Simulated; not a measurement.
Input, command and steps of a relaxation.

```yaml
crystal:
  lattice:
    - [3.62203986, 0.0, 0.0]
    - [0.0, 3.62203986, 0.0]
    - [0.0, 0.0, 6.2025103494]
  atoms:
    - { symbol: Rb, position: [0.5, 0.5, 0.5] }
    - { symbol: Al, position: [0.0, 0.0, 0.0] }
    - { symbol: F, position: [0.5, 0.0, 0.0] }
    - { symbol: F, position: [0.0, 0.5, 0.0] }
    - { symbol: F, position: [0.0, 0.0, 0.2813520564] }
    - { symbol: F, position: [0.0, 0.0, 0.7186479436] }
basis:
  ecutwfc: 500
kpoints:
  mp_grid: { grid: [6, 6, 4] }
hamiltonian:
  xc: r2scan
scf:
  occupations: { method: gaussian, width: 0.02 }
output:
  forces: true
  stress: true
  eigenvalues: true
relax:
  adjacent_minimum: "off"
  f_tol: 0.01
  max_steps: 30
  cell: { stress_tol: 0.1, fix: [volume] }
```

```bash
dft run input.yaml --threads 1 --pin off --max-ram 2560MiB --backend cpu --events-out ev --progress --plain --runs-dir out
```

The calculation used DFT r2SCAN, scalar-relativistic, plane waves, PAW.

The volume is held at 0.97 times that of the relaxed cell.

Of 5 frames 4 are shown, positions in Å and forces in eV/Å; the SCF threshold varies from step to step. Steps run on the plane waves of an earlier cell, with a Pulay correction in the pressure. The basis is chosen afresh for the last frame, the zero of the energies, and at times for earlier ones too; energy and pressure step there, also at an unchanged geometry.

```xyz
6
Lattice="3.6220 0.0000 0.0000 0.0000 3.6220 0.0000 0.0000 0.0000 6.2025" Properties=species:S:1:pos:R:3:forces:R:3 pbc="T T T" step=1 free_energy_over_end_meV_per_atom=1.08 pressure_GPa=2.89
Rb    1.8110    1.8110    3.1013    0.0000    0.0000    0.0000
Al    0.0000    0.0000    0.0000    0.0000    0.0000    0.0000
F     1.8110    0.0000    0.0000    0.0000    0.0000    0.0000
F     0.0000    1.8110    0.0000    0.0000    0.0000    0.0000
F     0.0000    0.0000    1.7451    0.0000    0.0000    0.3398
F     0.0000    0.0000    4.4574    0.0000    0.0000   -0.3398
6
Lattice="3.6301 0.0000 0.0000 0.0000 3.6301 0.0000 0.0000 0.0000 6.1749" Properties=species:S:1:pos:R:3:forces:R:3 pbc="T T T" step=2 free_energy_over_end_meV_per_atom=0.18 pressure_GPa=2.38
Rb    1.8151    1.8151    3.0874    0.0000    0.0000    0.0000
Al    0.0000    0.0000    0.0000    0.0000    0.0000    0.0000
F     1.8151    0.0000    0.0000    0.0000    0.0000    0.0000
F     0.0000    1.8151    0.0000    0.0000    0.0000    0.0000
F     0.0000    0.0000    1.7508    0.0000    0.0000    0.1489
F     0.0000    0.0000    4.4240    0.0000    0.0000   -0.1489
6
Lattice="3.6340 0.0000 0.0000 0.0000 3.6340 0.0000 0.0000 0.0000 6.1619" Properties=species:S:1:pos:R:3:forces:R:3 pbc="T T T" step=3 free_energy_over_end_meV_per_atom=0.01 pressure_GPa=2.06
Rb    1.8170    1.8170    3.0809    0.0000    0.0000    0.0000
Al    0.0000    0.0000    0.0000    0.0000    0.0000    0.0000
F     1.8170    0.0000    0.0000    0.0000    0.0000    0.0000
F     0.0000    1.8170    0.0000    0.0000    0.0000    0.0000
F     0.0000    0.0000    1.7554    0.0000    0.0000    0.0192
F     0.0000    0.0000    4.4065    0.0000    0.0000   -0.0192
6
Lattice="3.6331 0.0000 0.0000 0.0000 3.6331 0.0000 0.0000 0.0000 6.1650" Properties=species:S:1:pos:R:3:forces:R:3 pbc="T T T" step=5 free_energy_over_end_meV_per_atom=0.00 pressure_GPa=2.05
Rb    1.8165    1.8165    3.0825    0.0000    0.0000    0.0000
Al    0.0000    0.0000    0.0000    0.0000    0.0000    0.0000
F     1.8165    0.0000    0.0000    0.0000    0.0000    0.0000
F     0.0000    1.8165    0.0000    0.0000    0.0000    0.0000
F     0.0000    0.0000    1.7562    0.0000    0.0000    0.0089
F     0.0000    0.0000    4.4088    0.0000    0.0000   -0.0089
```

Time: 90 s on 1 thread of Intel(R) Xeon(R) Processor @ 2.50GHz (Skylake/Cascade Lake) (shared host), peak memory 0.55 GiB.